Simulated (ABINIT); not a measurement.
Crystal: AlPt3.

```
Pt Al
1.0
     3.88993    0.00000    0.00000
     0.00000    3.88993    0.00000
     0.00000    0.00000    3.88993
Pt Al
3 1
Direct
  0.50000 0.00000 0.50000
  0.50000 0.50000 0.00000
  0.00000 0.50000 0.50000
  0.00000 0.00000 0.00000
```

The cell comes from a database or a generator and needn't be the stable form of this composition.

Base run:

- Program: ABINIT 10.8.3 (patched build)
- Functional: PBE
- Potentials or basis: JTH PAW PBE v2.0
- Cutoff: 517 eV
- k mesh: 7 × 7 × 7
- Occupations: fermi-dirac, width 0.05 eV
- Spin: no spin polarisation

Its results: band gap on the k mesh none (metal or under the smearing width); pressure 5.5 GPa.

The run is repeated on the same cell with these changes: functional from PBE to RPBE. What comes out?

Band gap on the k mesh none (metal or under the smearing width); pressure 9.0 GPa.

RPBE binds less tightly than PBE, so the same cell stands under more pressure.

Caveats: the PAW data sets were made with another functional, which shifts forces and pressure a little (some runs).

Wall times with 4 atoms in the input: PBE single point, 39 s; RPBE single point, 40 s. They ran on one thread of Arm Neoverse V1. Launch command: `abinit run.abi > log 2>&1`. This isn't a like-for-like benchmark. The hosts were shared with other jobs, which can slow a run.
